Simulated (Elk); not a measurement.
The system is CuI (Marshite).

```
CELL_PARAMETERS angstrom
0.00000 3.03150 3.03150
3.03150 0.00000 3.03150
3.03150 3.03150 0.00000
ATOMIC_POSITIONS crystal
I 0.00000 0.00000 0.00000
Cu 0.75000 0.75000 0.75000
```

Base run:

```yaml
Program: Elk 11.2.3 (patched build)
Functional: LDA
Potentials_or_basis: APW+lo
rgkmax: 8
k_mesh: 8 × 8 × 8
Occupations: fermi-dirac, width 0.05 eV
Spin: no spin polarisation
```

Its results: band gap on the k mesh 0.94 eV, direct.

Problem. The run is repeated on the same cell with these changes: functional from LDA to PBEsol. What comes out?

Solution. Band gap on the k mesh 1.00 eV, direct.

Caveats: spin-orbit coupling is left out, which moves the levels of the heavy elements.

Not every run made on this cell is shown here.

Timing: of two timed runs behind this (inputs of 2 atoms), the shorter needed 34 s of wall time and the longer 40 s, on 2 threads of Arm Neoverse V1. The hosts were shared with other jobs, which can slow a run.
